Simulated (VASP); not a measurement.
LaTe:

```
La Te
1.0
     0.00000    3.21800    3.21800
     3.21800    0.00000    3.21800
     3.21800    3.21800    0.00000
La Te
1 1
Direct
  0.00000 0.00000 0.00000
  0.50000 0.50000 0.50000
```

Program: VASP 6.6.1. Alike in all runs: task band structure; cell as given; cutoff (eV) 520; smearing fermi-dirac 0.05 eV. Hardware: 1 thread of Intel(R) Xeon(R) Platinum 8175M CPU @ 2.50GHz (Skylake/Cascade Lake), on a shared host.

Order these runs on this cell by their wall time, lowest first.
A. level PBE; potentials or basis VASP PAW PBE potentials, release 64 (La, Te); spin SOC, no magnetisation; k mesh 5 × 5 × 5
B. level PBE; potentials or basis VASP PAW PBE potentials, release 64 (La, Te); spin off; k mesh 7 × 7 × 7
C. level LDA; potentials or basis VASP PAW LDA potentials, release 64 (La, Te); spin off; k mesh 7 × 7 × 7

B (210 s), C (430 s), A (1500 s).
